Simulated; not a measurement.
# CdI2 (P-3m1): a single-point run

The task is a single-point run on CdI2 (P-3m1). The structure is shown as the input types it.

Method: DFT r2SCAN, scalar-relativistic, plane waves, PAW.

2 further runs of the same task are left out: 2 that didn't finish. Runs told in other sessions of the task aren't counted.

### Step 1. The starting structure

Symmetry: P-3m1, No. 164, trigonal system. Conventional cell: a = 4.289 Å, b = 4.289 Å, c = 7.179 Å, α = 90.00°, β = 90.00°, γ = 120.00°. Cd (site symmetry -3m) is surrounded by 6 I at 3.01 Å. I (site symmetry 3m) has 3 Cd at 3.01 Å in its first shell of neighbours.

Coordinates:

```cif
data_structure
_symmetry_space_group_name_H-M 'P-3m1'
_symmetry_Int_Tables_number 164
_cell_length_a 4.2886
_cell_length_b 4.2886
_cell_length_c 7.1785
_cell_angle_alpha 90.000
_cell_angle_beta 90.000
_cell_angle_gamma 120.000
_cell_volume 114.34
loop_
_atom_site_label
_atom_site_type_symbol
_atom_site_symmetry_multiplicity
_atom_site_Wyckoff_symbol
_atom_site_fract_x
_atom_site_fract_y
_atom_site_fract_z
_atom_site_occupancy
Cd1 Cd 1 a 0.00000 0.00000 0.00000 1
I1 I 2 d 0.33333 0.66667 0.23880 1
```

### Step 2. The calculation

input.yaml reads:

```yaml
crystal:
  lattice:
    - [4.288620163781, 0.0, 0.0]
    - [-2.14431008189, 3.714054009016, 0.0]
    - [0.0, 0.0, 7.1785259559]
  atoms:
    - { symbol: Cd, position: [0.0, 0.0, 0.0] }
    - { symbol: I, position: [0.3333333333333, 0.6666666666667, 0.2388043] }
    - { symbol: I, position: [0.6666666666667, 0.3333333333333, 0.7611957] }
basis:
  ecutwfc: "50 eV"
  ecutrho_ratio: 4
kpoints:
  mp_grid: { grid: [6, 6, 4] }
hamiltonian:
  xc: r2scan
scf:
  occupations: { method: gaussian, width: 0.05 }
  max_iter: 60
output:
  forces: true
  stress: true
```

Run with:

```sh
dft run input.yaml --threads 4 --pin off --max-ram 7168MiB --backend cpu --events-out ev --progress --plain --runs-dir out
```

Q: Will this input give a usable result? If not, why, and what should change?

The program finished normally, with warnings (cutoff below recommended). It gives a pressure of -205 GPa and a largest force of 18.9 eV/Å, which is large.

In the input, basis.ecutwfc is 50 eV. The basis cutoff is far too low: the plane waves can't represent the orbitals near the cores. The potentials' recommended cutoff is 500 eV.

Run again and compare: set basis.ecutwfc to 500.

Timing: of two timed runs behind this (inputs of 3 atoms), the shorter needed 0.48 s of wall time and the longer 18 s, on 4 threads of Arm Neoverse V2. Of these: r2SCAN single point, 18 s. The hosts were shared, and the program was a development build.
